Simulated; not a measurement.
## Structures of YZnPO: which is lowest?

Plane-wave DFT with scalar-relativistic PAW potentials, cutoff 420 eV, Γ-centred meshes chosen by cell and gap, Gaussian smearing with energies taken to zero width. Every cell was relaxed (cell and atoms) in a run of its own, within the symmetry of its start. Functional: PBE.

Relaxed structures (starts from databases or built by putting these elements on another compound's sites):
A. P3m1, 4 atoms in the computed cell, a = 3.815 Å, c = 5.476 Å; sites (symmetry × multiplicity) Y 3m. × 1, Zn 3m. × 1, P 3m. × 1, O 3m. × 1; start: built
B. R-3m, 8 atoms in the computed cell, a = 3.897 Å, c = 30.427 Å; sites (symmetry × multiplicity) Y 3m × 6, Zn 3m × 6, P 3m × 6, O 3m × 6; start: database

Problem. Rank them by energy. Could pressure change the order?

Solution.
| structure | group | E − E(lowest) (meV/atom) | V (Å³/atom) | gap on mesh (eV) |
| --- | --- | --- | --- | --- |
| B | R-3m | 0.0 | 16.67 | 1.33 |
| A | P3m1 | 144 | 17.26 | 1.28 |

B is lowest, 144 meV/atom under A. The lowest is also the densest of these, so pressure wouldn't bring one of the others in at first order. Other structures may lie lower than all of these, and vibrations aren't counted.

Timing: of two timed runs behind this (PBE cell relaxation; inputs of 4 to 8 atoms), the shorter took 19 s of wall time and the longer 2.5 min, on 1 to 4 threads of AMD EPYC 9R45 (Zen 5) or Arm Neoverse V1. The hosts were shared, and the program was a development build.
